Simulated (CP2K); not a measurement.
# AlGaP2 in CP2K: convergence with k mesh

Input of the first run (k mesh 2 × 2 × 2); the others differ in this setting and in those tied to it:

File algap2_converge.inp:

```
&GLOBAL
  PROJECT algap2_converge
  RUN_TYPE ENERGY_FORCE
  PRINT_LEVEL LOW
&END GLOBAL
&FORCE_EVAL
  METHOD QS
  STRESS_TENSOR ANALYTICAL
  &DFT
    BASIS_SET_FILE_NAME BASIS_MOLOPT
    POTENTIAL_FILE_NAME GTH_POTENTIALS
    &MGRID
      CUTOFF 450
      REL_CUTOFF 60
      NGRIDS 5
    &END MGRID
    &QS
      METHOD GPW
      EPS_DEFAULT 1.0E-9
    &END QS
    &KPOINTS
      SCHEME MONKHORST-PACK 2 2 2
      GAMMA_CENTERED T
      SYMMETRY T
      SYMMETRY_BACKEND SPGLIB
    &END KPOINTS
    &SCF
      SCF_GUESS ATOMIC
      EPS_SCF 1.0E-6
      MAX_SCF 100
      ADDED_MOS 14
      CHOLESKY OFF
      EPS_EIGVAL 1.0E-7
      &DIAGONALIZATION ON
        ALGORITHM STANDARD
      &END DIAGONALIZATION
      &MIXING ON
        METHOD BROYDEN_MIXING
        ALPHA 0.4
        BETA 1.5
        NBUFFER 8
      &END MIXING
      &SMEAR ON
        METHOD FERMI_DIRAC
        ELECTRONIC_TEMPERATURE [K] 580.226
      &END SMEAR
    &END SCF
    &XC
      &XC_FUNCTIONAL
        &GGA_X_PBE
        &END GGA_X_PBE
        &GGA_C_PBE
        &END GGA_C_PBE
      &END XC_FUNCTIONAL
    &END XC
    &PRINT
      &KPOINTS ON
      &END KPOINTS
      &MULLIKEN ON
      &END MULLIKEN
      &MO ON
        ENERGIES T
        OCCUPATION_NUMBERS T
        &EACH
          QS_SCF 0
        &END EACH
        ADD_LAST NUMERIC
      &END MO
    &END PRINT
  &END DFT
  &SUBSYS
    &CELL
      ABC 3.8654923400 3.8654923400 5.4556078100
      ALPHA_BETA_GAMMA 90.0000000000 90.0000000000 90.0000000000
      PERIODIC XYZ
    &END CELL
    &COORD
      Ga  0.0710554802 -0.0530732098 -0.0653363591
      P   1.8948720761 0.0939198674 4.0473408548
      P   -0.0089022289 1.9331907016 1.3506775592
      Al  1.9012269455 1.8721816360 2.7280930522
    &END COORD
    &KIND Ga
      BASIS_SET DZVP-MOLOPT-SR-GTH-q13
      POTENTIAL GTH-PBE-q13
    &END KIND
    &KIND P
      BASIS_SET DZVP-MOLOPT-SR-GTH-q5
      POTENTIAL GTH-PBE-q5
    &END KIND
    &KIND Al
      BASIS_SET DZVP-MOLOPT-SR-GTH-q3
      POTENTIAL GTH-PBE-q3
    &END KIND
    &PRINT
      &ATOMIC_COORDINATES ON
      &END ATOMIC_COORDINATES
      &CELL ON
      &END CELL
    &END PRINT
  &END SUBSYS
  &PRINT
    &FORCES ON
    &END FORCES
    &STRESS_TENSOR ON
    &END STRESS_TENSOR
  &END PRINT
&END FORCE_EVAL
```

Potentials or basis: GTH_POTENTIALS Ga GTH-PBE-q13, P GTH-PBE-q5, Al GTH-PBE-q3; DZVP-MOLOPT-SR-GTH basis.

Command:

```sh
$ OMP_NUM_THREADS=1 cp2k.psmp -i algap2_converge.inp -o algap2_converge.out
```

The cell isn't the ideal one: atoms moved at random, drawn with an rms of 0.1 Å.

The cell comes from a database or a generator and needn't be the stable form of this composition.

Hardware: 1 thread of Arm Neoverse V1, with other jobs on the host.

**Question.** The values tried are 2 × 2 × 2, 3 × 3 × 2, 3 × 3 × 3, 4 × 4 × 3, 5 × 5 × 4, 6 × 6 × 4, 7 × 7 × 5, 9 × 9 × 6, loosest first. From which on does the pressure stay within 0.1 GPa of the tightest run that finished?

**Answer.** From 5 × 5 × 4 on.

```tsv
k mesh	energy less the tightest run, at zero smearing (meV/atom)	pressure (GPa)	gap on the mesh (eV)	SCF cycles	CPU time (s)	peak memory (GiB)
2 × 2 × 2	374.48	5.58	0.991	17	16	0.31
3 × 3 × 2	71.74	3.71	1.441	17	16	0.31
3 × 3 × 3	76.57	3.73	1.438	17	17	0.31
4 × 4 × 3	19.53	3.36	1.063	17	18	0.31
5 × 5 × 4	5.90	3.28	1.340	17	21	0.31
6 × 6 × 4	1.95	3.25	1.069	17	24	0.32
7 × 7 × 5	0.61	3.24	1.231	17	29	0.33
9 × 9 × 6	0.00	3.24	1.176	17	44	0.37
```

Against the tightest run, the energy stays within 1 meV/atom from 7 × 7 × 5 on. Not settled before the last step: the gap on the mesh (to 0.01 eV). Meshes of other sizes hit other points, so gaps and Fermi surfaces needn't settle smoothly. The tightest run that finished is the yardstick and may itself not be fully converged.

Caveat, for the tightest run too: the magnetic or orbital state may not be the lowest; an odd mesh through Γ misses points on the zone boundary, where band edges often lie; the basis of atomic orbitals isn't converged, which shifts pressures, moduli and gaps.
